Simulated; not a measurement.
# ZnO: a listed cell, distorted in several ways

Aim: see how energy, forces, stress and gap of ZnO answer to distortions that keep the symmetry, other functionals. Nothing is relaxed unless a step says so.

Program: an electronic-structure code. Level of theory: DFT PBEsol, scalar-relativistic, plane waves, PAW. These are calculated values, not measurements.

1 further run of the same task is left out (it didn't finish).

### Step 1. The starting structure

The structure is cubic, space group Fm-3m (No. 225). Conventional cell: a = 4.339 Å, b = 4.339 Å, c = 4.339 Å, α = 90.00°, β = 90.00°, γ = 90.00°. Around Zn (site symmetry m-3m) lie 6 O at 2.17 Å. O (site symmetry m-3m) is surrounded by 6 Zn at 2.17 Å.

As a file:

```cif
data_structure
_symmetry_space_group_name_H-M 'Fm-3m'
_symmetry_Int_Tables_number 225
_cell_length_a 4.3389
_cell_length_b 4.3389
_cell_length_c 4.3389
_cell_angle_alpha 90.000
_cell_angle_beta 90.000
_cell_angle_gamma 90.000
_cell_volume 81.68
loop_
_atom_site_label
_atom_site_type_symbol
_atom_site_symmetry_multiplicity
_atom_site_Wyckoff_symbol
_atom_site_fract_x
_atom_site_fract_y
_atom_site_fract_z
_atom_site_occupancy
Zn1 Zn 4 a 0.00000 0.00000 0.00000 1
O1 O 4 b 0.50000 0.00000 0.00000 1
```

The structure comes from the Materials Project (structure only).

### Step 2. A change within the space group

The change: strain xx, yy, zz, yz, xz, xy = +0.1, +0.1, +0.1, +0.0, +0.0, +0.0 %.

The input, input.yaml:

```yaml
crystal:
  lattice:
    - [0.0, 2.172023636, 2.172023636]
    - [2.172023636, 0.0, 2.172023636]
    - [2.172023636, 2.172023636, 0.0]
  atoms:
    - { symbol: Zn, position: [0.0, 0.0, 0.0] }
    - { symbol: O, position: [0.5, 0.5, 0.5] }
basis:
  ecutwfc: 420
kpoints:
  mp_grid: { grid: [14, 14, 14] }
hamiltonian:
  xc: pbesol
scf:
  occupations: { method: gaussian, width: 0.05 }
output:
  forces: true
  stress: true
  eigenvalues: true
  write_density: true
  write_potential: true
  elf: true
  volumetric_format: npy
```

Started as:

```sh
dft run input.yaml --threads 1 --pin off --max-ram 1331MiB --backend cpu --events-out ev --progress --plain --runs-dir out
```

What it wrote, cut to the lines that bear on the results:

```text
Warning: RAYON_NUM_THREADS=1 ignored (pool sized by the plan → 1); use --threads N
[...]
Pseudopotentials: kind: paw
Pseudopotential: Zn, paw, valence charge 12, recommended cutoff 420 eV (normal), Zn.paw
Pseudopotential: O, paw, valence charge 6, recommended cutoff 420 eV (normal), O.paw
Functional definition: PBEsol
[...]
Crystal: 2 atoms, lattice volume = 20.494 Å³
Basis set: ecut = 420 eV, 411 PW (Γ), exchange–correlation on 48×48×48 points (8 copies of the dense FFT grid, shifted against one another)
Bands: 13, of which v1, the nominal top of the filled ones, is band 9 counted from 1 (8 counted from 0)
Symmetry: 48 space group operations
Space group: Fm-3m (ITA 225), of the structure as read, at distance tolerance 2.7e-5 Å
k-points: 104 of 2744
[...]
SCF iter   1: F=—  HF=-3841.884287 eV  |F-HF|=—  |Δ(HF+E_count)|=         —  Δρ=1.64e-2  dr2=4.48e-2  ethr=1.77e-3  ⟨swp⟩=5.3  Hψ=7079  notcnv=0
[...]
SCF iter   6: F=-3841.872375 eV  HF=-3841.872375 eV  |F-HF|=2.56e-8  |Δ(HF+E_count)|=   6.64e-8  Δρ=1.39e-5  dr2=2.98e-8  ethr=5.56e-10  ⟨swp⟩=8.4  Hψ=9353  notcnv=0
[...]
SCF converged after 6 iterations
Free energy (F): -3841.872375 eV
[...]
E sigma→0 (E₀):  -3841.872375 eV
Fermi energy:    9.441848 eV
[...]
--- Forces (eV/Å), atoms counted from 1 ---
  atom   1  Zn    -0.00000000     0.00000000     0.00000000
  atom   2  O      0.00000000     0.00000000     0.00000000
[...]
--- Stress (GPa, compression-positive) ---
       -9.106632      -0.000000       0.000000
        0.000000      -9.106632       0.000000
       -0.000000      -0.000000      -9.106632
  P = ⅓ Tr σ = -9.1066 GPa (-91.066 kbar)
--- Band table (eV; the first three rows and the last of 104) ---
  k-point 0: bands = ["-9.0084", "4.3054", "4.3054", "4.3054", "4.5010", "4.5010", "7.8990", "7.8990", "7.8990", "9.7509", "26.6197", "26.6197", "26.6197"]
[...]
```

Run time: 5.4 s. Hardware: 1 thread of an x86-64 CPU, shared host; peak memory 0.34 GiB.

Axes a, b and c in the maps are those of this run's conventional cell (a, b, c = 4.344, 4.344, 4.344 Å).

Density in a lattice plane of the grid's cell (edges 4.34 and 4.34 Å, at 0.000 of the third edge), which holds Zn and O.

Values in e/Å³, 12 rows by 12 columns:
```
12.81  4.23  0.71  0.32  0.80  2.82  4.83  2.82  0.80  0.33  0.71  4.24
 1.18  0.71  0.28  0.18  0.34  0.80  1.23  0.80  0.34  0.19  0.28  0.71
 0.42  0.32  0.18  0.13  0.18  0.32  0.42  0.33  0.19  0.13  0.19  0.33
 1.23  0.80  0.34  0.18  0.28  0.71  1.18  0.71  0.28  0.19  0.34  0.80
 4.83  2.82  0.80  0.32  0.71  4.23 12.81  4.24  0.71  0.33  0.80  2.82
 7.58  4.83  1.23  0.42  1.18 12.81 46.38 12.81  1.18  0.42  1.23  4.83
 4.83  2.82  0.80  0.33  0.71  4.24 12.81  4.23  0.71  0.32  0.80  2.82
 1.23  0.80  0.34  0.19  0.28  0.71  1.18  0.71  0.28  0.18  0.34  0.80
 0.42  0.33  0.19  0.13  0.19  0.33  0.42  0.32  0.18  0.13  0.18  0.32
 1.18  0.71  0.28  0.19  0.34  0.80  1.23  0.80  0.34  0.18  0.28  0.71
12.81  4.24  0.71  0.33  0.80  2.82  4.83  2.82  0.80  0.32  0.71  4.23
46.38 12.81  1.18  0.42  1.23  4.83  7.58  4.83  1.23  0.42  1.18 12.81
```
Columns run along the first of these edges and rows up along the second, over one cell in 12 and 12 even steps from the bottom left corner. Atoms in the plane (fractional): Zn at (0.00, 0.00), Zn at (0.50, 0.50), O at (0.00, 0.50), O at (0.50, 0.00).

ELF in the same plane.

Ten even steps from '0' (0.00) to '9' (0.81):
```
000011259997579995211000
000111258999999985211100
111111136899999863111111
111111123566766532111111
222211111222222211111222
766532111111111111123566
999863111111111111136899
999985211100000111258999
579995211000000011259997
258996211000000011269985
579995211000000011259997
999985211100000111258999
999863111111111111136899
766532111111111111123566
222211111222222211111222
111111123566766532111111
111111136899999863111111
000111258999999985211100
000011259997579995211000
000011269985258996211000
```
Columns run along the first of these edges and rows up along the second, over one cell in 24 and 20 even steps from the bottom left corner. Atoms in the plane (fractional): Zn at (0.00, 0.00), Zn at (0.50, 0.50), O at (0.00, 0.50), O at (0.50, 0.00).

Both are smooth fields of the valence electrons: close to the nuclei they are not physical.

Maxima of ELF outside the ion cores: 0.82 in the shell around O, 0.6 Å from O.

### Step 3. Changed: xc revpbe, occupations.method tetrahedron, ecutwfc left out, width left out

The input, input.yaml:

```yaml
crystal:
  lattice:
    - [0.0, 2.172023636, 2.172023636]
    - [2.172023636, 0.0, 2.172023636]
    - [2.172023636, 2.172023636, 0.0]
  atoms:
    - { symbol: Zn, position: [0.0, 0.0, 0.0] }
    - { symbol: O, position: [0.5, 0.5, 0.5] }
kpoints:
  mp_grid: { grid: [14, 14, 14] }
hamiltonian:
  xc: revpbe
scf:
  occupations: { method: tetrahedron }
output:
  forces: true
  eigenvalues: true
  stress: true
```

Started as:

```sh
dft run input.yaml --threads 1 --pin off --max-ram 1331MiB --backend cpu --events-out ev --progress --plain --runs-dir out
```

What it wrote, cut to the lines that bear on the results:

```text
Warning: output.forces, output.stress, relax.cell or npt_langevin: where a Kohn–Sham band that disperses or a degenerate level is filled in part under the method tetrahedron, the forces or the stress that this run publishes need not agree with its energy (scf.occupations.method in the [...]
Warning: RAYON_NUM_THREADS=1 ignored (pool sized by the plan → 1); use --threads N
[...]
[... 3 set-up lines as earlier in the session ...]
Functional definition: revPBE
[...]
Crystal: 2 atoms, lattice volume = 20.494 Å³
Basis set: ecut = 420 eV, 411 PW (Γ), exchange–correlation on 48×48×48 points (8 copies of the dense FFT grid, shifted against one another)
Bands: 13, of which v1, the nominal top of the filled ones, is band 9 counted from 1 (8 counted from 0)
[... 2 set-up lines as earlier in the session ...]
k-points: 104 of 2744
[...]
SCF iter   5: F=-3891.620379 eV  HF=-3891.620379 eV  |F-HF|=4.41e-8  |Δ(HF+E_count)|=   4.70e-7  Δρ=2.20e-5  dr2=4.59e-8  ethr=5.56e-10  ⟨swp⟩=3.0  Hψ=5690  notcnv=0
[...]
SCF converged after 5 iterations
Stability not checked: this state was not tested for a lower state beside it, because cold or Methfessel-Paxton smearing, or corrected tetrahedra, fill the levels in a way that the test cannot read (fill_not_monotonic; see scf.lower_state_search)
Free energy (F): -3891.620379 eV
[...]
E sigma→0 (E₀):  -3891.620379 eV
Fermi energy:    9.389831 eV
[...]
--- Forces (eV/Å), atoms counted from 1 ---
  atom   1  Zn    -0.00000000     0.00000000    -0.00000000
  atom   2  O      0.00000000    -0.00000000    -0.00000000
[...]
--- Stress (GPa, compression-positive) ---
        2.168136      -0.000000       0.000000
       -0.000000       2.168136       0.000000
        0.000000      -0.000000       2.168136
  P = ⅓ Tr σ = 2.1681 GPa (21.681 kbar)
--- Band table (eV; the first three rows and the last of 104) ---
  k-point 0: bands = ["-8.8383", "4.5845", "4.5845", "4.5845", "4.7764", "4.7764", "8.1855", "8.1855", "8.1855", "10.1463", "27.0868", "27.0868", "27.0868"]
[...]
```

Wall time 3.9 s (1 thread of an x86-64 CPU, shared host); peak memory 0.33 GiB.

| run | ending | energy change | pressure (GPa) | gap (eV) | force (eV/Å) | cycles | time |
| --- | --- | --- | --- | --- | --- | --- | --- |
| step 2 | converged | - | -9.1 | 0.63 | 0.00 | 6 | 5.4 s |
| variant | converged | not comparable | 2.2 | 0.76 | 0.00 | 5 | 3.9 s |

Total energies don't compare across a change of functional; the pressure goes from -9.1 to 2.2 GPa and the gap on the mesh goes from 0.63 to 0.76 eV. The smearing changed too.

### Step 4. A distortion that keeps the symmetry

Against the listed cell: strain xx, yy, zz, yz, xz, xy = -1.7, -1.7, -1.7, +0.0, +0.0, +0.0 %.

The input, input.yaml:

```yaml
crystal:
  lattice:
    - [0.0, 2.1330604577, 2.1330604577]
    - [2.1330604577, 0.0, 2.1330604577]
    - [2.1330604577, 2.1330604577, 0.0]
  atoms:
    - { symbol: Zn, position: [0.0, 0.0, 0.0] }
    - { symbol: O, position: [0.5, 0.5, 0.5] }
basis:
  ecutwfc: 420
kpoints:
  mp_grid: { grid: [14, 14, 14] }
hamiltonian:
  xc: pbesol
scf:
  occupations: { method: gaussian, width: 0.05 }
output:
  forces: true
  stress: true
  eigenvalues: true
```

Started as:

```sh
dft run input.yaml --threads 1 --pin off --max-ram 1331MiB --backend cpu --events-out ev --progress --plain --runs-dir out
```

What it wrote, cut to the lines that bear on the results:

```text
Warning: RAYON_NUM_THREADS=1 ignored (pool sized by the plan → 1); use --threads N
[...]
[... 4 set-up lines as earlier in the session ...]
[...]
Crystal: 2 atoms, lattice volume = 19.411 Å³
Basis set: ecut = 420 eV, 339 PW (Γ), exchange–correlation on 48×48×48 points (8 copies of the dense FFT grid, shifted against one another)
Bands: 13, of which v1, the nominal top of the filled ones, is band 9 counted from 1 (8 counted from 0)
[... 2 set-up lines as earlier in the session ...]
k-points: 104 of 2744
[...]
SCF iter   1: F=—  HF=-3841.917171 eV  |F-HF|=—  |Δ(HF+E_count)|=         —  Δρ=1.67e-2  dr2=4.30e-2  ethr=1.77e-3  ⟨swp⟩=5.2  Hψ=7164  notcnv=0
[...]
SCF iter   6: F=-3841.905318 eV  HF=-3841.905318 eV  |F-HF|=1.62e-8  |Δ(HF+E_count)|=   4.47e-8  Δρ=1.14e-5  dr2=1.92e-8  ethr=5.56e-10  ⟨swp⟩=5.4  Hψ=6411  notcnv=0
[...]
SCF converged after 6 iterations
Free energy (F): -3841.905318 eV
[...]
E sigma→0 (E₀):  -3841.905318 eV
Fermi energy:    10.504215 eV
[...]
--- Forces (eV/Å), atoms counted from 1 ---
  atom   1  Zn    -0.00000000    -0.00000000    -0.00000000
  atom   2  O      0.00000000    -0.00000000    -0.00000000
[...]
--- Stress (GPa, compression-positive) ---
       -0.152552       0.000000      -0.000000
        0.000000      -0.152552      -0.000000
       -0.000000      -0.000000      -0.152552
  P = ⅓ Tr σ = -0.1526 GPa (-1.526 kbar)
--- Band table (eV; the first three rows and the last of 104) ---
  k-point 0: bands = ["-8.5612", "5.1539", "5.1539", "5.1539", "5.3739", "5.3739", "8.6426", "8.6426", "8.6426", "10.9370", "27.8753", "27.8753", "27.8753"]
[...]
```

Wall time 4.1 s (1 thread of an x86-64 CPU, shared host); peak memory 0.33 GiB.

### Step 5. Changing settings: ecutwfc 800 eV, occupations.method cold, occupations.width 0.01

input.yaml: that of step 4 with these lines changed.

```diff
@@ -9,3 +9,3 @@
 basis:
-  ecutwfc: 420
+  ecutwfc: "800 eV"
 kpoints:
@@ -15,6 +15,6 @@
 scf:
-  occupations: { method: gaussian, width: 0.05 }
+  occupations: { method: cold, width: 0.01 }
 output:
   forces: true
+  eigenvalues: true
   stress: true
-  eigenvalues: true
```

Started as:

```sh
dft run input.yaml --threads 1 --pin off --max-ram 1331MiB --backend cpu --events-out ev --progress --plain --runs-dir out
```

What it wrote, cut to the lines that bear on the results:

```text
Warning: RAYON_NUM_THREADS=1 ignored (pool sized by the plan → 1); use --threads N
[...]
[... 4 set-up lines as earlier in the session ...]
[...]
Crystal: 2 atoms, lattice volume = 19.411 Å³
Basis set: ecut = 800 eV, 965 PW (Γ), exchange–correlation on 60×60×60 points (8 copies of the dense FFT grid, shifted against one another)
Bands: 13, of which v1, the nominal top of the filled ones, is band 9 counted from 1 (8 counted from 0)
[... 2 set-up lines as earlier in the session ...]
k-points: 104 of 2744
[...]
SCF iter   1: F=—  HF=-3841.928910 eV  |F-HF|=—  |Δ(HF+E_count)|=         —  Δρ=1.64e-2  dr2=4.29e-2  ethr=1.77e-3  ⟨swp⟩=5.1  Hψ=9392  notcnv=0
[...]
Free energy (F): -3841.916543 eV
[...]
E sigma→0 (E₀):  -3841.916543 eV
Fermi energy:    10.506995 eV
Step filling:    the computed levels leave a gap of 0.8747 eV = 87.5 smearing widths at the electron count; against every level under it full and every level over it empty, smearing changes F+E_penalty+E_count by +0.00e0 meV and its σ→0 estimate by +0.00e0 meV
[...]
--- Forces (eV/Å), atoms counted from 1 ---
  atom   1  Zn    -0.00000000     0.00000000    -0.00000000
  atom   2  O      0.00000000     0.00000000     0.00000000
[...]
--- Stress (GPa, compression-positive) ---
       -0.254238       0.000000      -0.000000
        0.000000      -0.254238      -0.000000
       -0.000000       0.000000      -0.254238
  P = ⅓ Tr σ = -0.2542 GPa (-2.542 kbar)
--- Band table (eV; the first three rows and the last of 104) ---
  k-point 0: bands = ["-8.5616", "5.1481", "5.1481", "5.1481", "5.3679", "5.3679", "8.6394", "8.6394", "8.6394", "10.9373", "27.8627", "27.8627", "27.8627"]
[...]
```

Run time: 9.4 s. Hardware: 1 thread of an x86-64 CPU, shared host; peak memory 0.38 GiB.

| run | ending | energy change | pressure (GPa) | gap (eV) | force (eV/Å) | cycles | time |
| --- | --- | --- | --- | --- | --- | --- | --- |
| step 4 | converged | 0 | -0.2 | 0.87 | 0.00 | 6 | 4.1 s |
| variant | converged | -5.6 meV/atom (σ→0) | -0.3 | 0.87 | 0.00 | 7 | 9.4 s |

Changing the cutoff and smearing moves the energy by -5.6 meV/atom (σ→0 values). Cost: 7 SCF cycles against 6, 9.4 s against 4.1 s.

### Step 6. Functional and cell changed: r2SCAN

Against the listed cell: strain xx, yy, zz, yz, xz, xy = +1.0, +1.0, +1.0, +0.0, +0.0, +0.0 %.

The input, input.yaml:

```yaml
crystal:
  lattice:
    - [0.0, 2.1909628646, 2.1909628646]
    - [2.1909628646, 0.0, 2.1909628646]
    - [2.1909628646, 2.1909628646, 0.0]
  atoms:
    - { symbol: Zn, position: [0.0, 0.0, 0.0] }
    - { symbol: O, position: [0.5, 0.5, 0.5] }
basis:
  ecutwfc: 500
kpoints:
  mp_grid: { grid: [14, 14, 14] }
hamiltonian:
  xc: r2scan
scf:
  occupations: { method: gaussian, width: 0.05 }
output:
  forces: true
  stress: true
  eigenvalues: true
```

Started as:

```sh
dft run input.yaml --threads 1 --pin off --max-ram 1331MiB --backend cpu --events-out ev --progress --plain --runs-dir out
```

What it wrote, cut to the lines that bear on the results:

```text
Warning: RAYON_NUM_THREADS=1 ignored (pool sized by the plan → 1); use --threads N
[...]
[... 1 set-up line as earlier in the session ...]
Pseudopotential: Zn, paw, valence charge 12, recommended cutoff 500 eV (meta_gga), Zn.paw
Pseudopotential: O, paw, valence charge 6, recommended cutoff 500 eV (meta_gga), O.paw
Functional definition: r2SCAN
[...]
Crystal: 2 atoms, lattice volume = 21.035 Å³
Basis set: ecut = 500 eV, 531 PW (Γ), exchange–correlation on 96×96×96 points (64 copies of the dense FFT grid, shifted against one another)
Bands: 13, of which v1, the nominal top of the filled ones, is band 9 counted from 1 (8 counted from 0)
[... 1 set-up line as earlier in the session ...]
Space group: Fm-3m (ITA 225), of the structure as read, at distance tolerance 2.8e-5 Å
k-points: 104 of 2744
[...]
SCF iter   1: F=—  HF=-3894.648248 eV  |F-HF|=—  |Δ(HF+E_count)|=         —  Δρ=2.29e-2  dr2=5.49e-2  dr2_τ=3.95e-2  ethr=1.77e-3  ⟨swp⟩=5.2  Hψ=7180  notcnv=0
[...]
SCF iter   7: F=-3894.651232 eV  HF=-3894.651232 eV  |F-HF|=3.47e-10  |Δ(HF+E_count)|=   2.50e-8  Δρ=2.10e-6  dr2=3.38e-10  dr2_τ=6.41e-11  ethr=5.56e-10  ⟨swp⟩=4.0  Hψ=4406  notcnv=0
[...]
SCF converged after 7 iterations
Free energy (F): -3894.651232 eV
[...]
E sigma→0 (E₀):  -3894.651232 eV
Fermi energy:    9.066186 eV
[...]
--- Forces (eV/Å), atoms counted from 1 ---
  atom   1  Zn    -0.00000000     0.00000000     0.00000000
  atom   2  O      0.00000000    -0.00000000     0.00000000
[...]
--- Stress (GPa, compression-positive) ---
      -12.848816      -0.000000       0.000000
        0.000000     -12.848816      -0.000000
        0.000000      -0.000000     -12.848816
  P = ⅓ Tr σ = -12.8488 GPa (-128.488 kbar)
--- Band table (eV; the first three rows and the last of 104) ---
  k-point 0: bands = ["-10.4202", "3.6174", "3.6174", "3.6174", "3.7869", "3.7869", "7.3264", "7.3264", "7.3264", "9.6612", "26.8063", "26.8063", "26.8063"]
[...]
```

Wall time 8.2 s (1 thread of an x86-64 CPU, shared host); peak memory 0.4 GiB.

### Step 7. A run with other settings

input.yaml: that of step 6 with these lines changed.

```diff
@@ -15,6 +15,7 @@
 scf:
-  occupations: { method: gaussian, width: 0.05 }
+  occupations: { method: gaussian, width: 0.01 }
+  convergence: { dr2_threshold: 0.0001 }
 output:
   forces: true
+  eigenvalues: true
   stress: true
-  eigenvalues: true
```

Started as:

```sh
dft run input.yaml --threads 1 --pin off --max-ram 1331MiB --backend cpu --events-out ev --progress --plain --runs-dir out
```

What it wrote, cut to the lines that bear on the results:

```text
Warning: scf.convergence.dr2_threshold = 1e-4 eV is looser than this run's default, which is 1e-7 eV or tighter. The error in the forces grows as the threshold's square root, so leave the key out unless less accurate forces are enough
Warning: output.stress: scf.convergence.dr2_threshold = 1e-4 eV is looser than the 2e-10 eV advised for a printed stress (1e-10 eV for each atom of the cell: 2). What an SCF threshold leaves in a stress goes as its square root, and in the free energy as the threshold itself, and one [...]
Warning: RAYON_NUM_THREADS=1 ignored (pool sized by the plan → 1); use --threads N
[...]
[... 4 set-up lines as earlier in the session ...]
[...]
Crystal: 2 atoms, lattice volume = 21.035 Å³
Basis set: ecut = 500 eV, 531 PW (Γ), exchange–correlation on 96×96×96 points (64 copies of the dense FFT grid, shifted against one another)
Bands: 13, of which v1, the nominal top of the filled ones, is band 9 counted from 1 (8 counted from 0)
[... 2 set-up lines as earlier in the session ...]
k-points: 104 of 2744
[...]
SCF iter   1: F=—  HF=-3894.648234 eV  |F-HF|=—  |Δ(HF+E_count)|=         —  Δρ=2.29e-2  dr2=5.49e-2  dr2_τ=3.95e-2  ethr=1.77e-3  ⟨swp⟩=5.0  Hψ=7317  notcnv=0
[...]
SCF iter   6: F=-3894.651232 eV  HF=-3894.651232 eV  |F-HF|=1.17e-8  |Δ(HF+E_count)|=   5.01e-7  Δρ=3.29e-5  dr2=1.03e-7  dr2_τ=8.04e-9  ethr=5.22e-9  ⟨swp⟩=4.1  Hψ=5360  notcnv=0
[...]
SCF converged after 6 iterations
Free energy (F): -3894.651232 eV
[...]
E sigma→0 (E₀):  -3894.651232 eV
Fermi energy:    9.063985 eV
[...]
--- Forces (eV/Å), atoms counted from 1 ---
  atom   1  Zn    -0.00000000     0.00000000    -0.00000000
  atom   2  O      0.00000000    -0.00000000     0.00000000
[...]
--- Stress (GPa, compression-positive) ---
      -12.848904       0.000000      -0.000000
        0.000000     -12.848904       0.000000
        0.000000       0.000000     -12.848904
  P = ⅓ Tr σ = -12.8489 GPa (-128.489 kbar)
--- Band table (eV; the first three rows and the last of 104) ---
  k-point 0: bands = ["-10.4204", "3.6176", "3.6176", "3.6176", "3.7870", "3.7870", "7.3262", "7.3262", "7.3262", "9.6612", "26.8064", "26.8064", "26.8064"]
[...]
```

Run time: 7.6 s. Hardware: 1 thread of an x86-64 CPU, shared host; peak memory 0.4 GiB.

### Step 8. Can this result be trusted?

The run converged and reported no error, with warnings (force scf threshold loose, stress scf threshold loose). Its log warns: «scf.convergence.dr2_threshold = 1e-4 eV is looser than this run's default, which is 1e-7 eV or tighter. The error in the forces grows as the threshold's square root ...»

The threshold asked is loose, but the program put off the close and ended at dr2 = 1.0e-7, so little accuracy was lost here.

To undo it: delete scf.convergence.dr2_threshold (the default then holds).

| run | ending | energy change | pressure (GPa) | gap (eV) | force (eV/Å) | cycles | time |
| --- | --- | --- | --- | --- | --- | --- | --- |
| step 6 | converged | 0 | -12.8 | 1.19 | 0.00 | 7 | 8.2 s |
| altered | converged | 0.0 meV/atom (σ→0) | -12.8 | 1.19 | 0.00 | 6 | 7.6 s |

Changing the smearing and convergence setting hardly moves the energy: 0.0 meV/atom. Cost: 6 SCF cycles against 7.

(Part 1 of 2 ends here.)
